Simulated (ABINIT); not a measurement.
Crystal: Ca3SnO.

```
Sn Ca O
1.0
     4.83400    0.00000    0.00000
     0.00000    4.83400    0.00000
     0.00000    0.00000    4.83400
Sn Ca O
1 3 1
Direct
  0.00000 0.00000 0.00000
  0.50000 0.50000 0.00000
  0.50000 0.00000 0.50000
  0.00000 0.50000 0.50000
  0.50000 0.50000 0.50000
```

```yaml
Program: ABINIT 10.8.3 (patched build)
Task: single point
Functional: PBE
Potentials_or_basis: JTH PAW PBE v2.0
Cutoff: 626 eV
k_mesh: 6 × 6 × 6
Occupations: fermi-dirac, width 0.05 eV
Spin: no spin polarisation
```

On this cell: pressure 0.2 GPa; largest force zero by symmetry; band gap on the k mesh none (metal or under the smearing width).

The same run follows on a disturbed copy (atoms moved at random, drawn with an rms of 0.05 Å):

```
Sn Ca O
1.0
     4.83400    0.00000    0.00000
     0.00000    4.83400    0.00000
     0.00000    0.00000    4.83400
Sn Ca O
1 3 1
Direct
  0.00240 0.00067 0.99517
  0.50895 0.49783 0.99303
  0.50771 0.99692 0.49873
  0.99282 0.49026 0.49265
  0.50262 0.49756 0.49653
```

Task: What changes?

Result: The energy (extrapolated to zero smearing) moves by +4.1 meV/atom; pressure 0.3 GPa; largest force 0.444 eV/Å; band gap on the k mesh none (metal or under the smearing width).

Forces on the atoms (eV/Å):
```
Sn   0.006 -0.076  0.019
Ca  -0.232  0.016  0.077
Ca  -0.213 -0.050 -0.079
Ca   0.423  0.135  0.017
O    0.016 -0.024 -0.035
```

Time and hardware: of two timed runs behind this (PBE single point; inputs of 5 atoms), the shorter took 94 s of wall time and the longer 7.8 min, on one thread of Arm Neoverse V2. Launch command: `abinit run.abi > log 2>&1`. The hosts were shared with other jobs, which can slow a run.
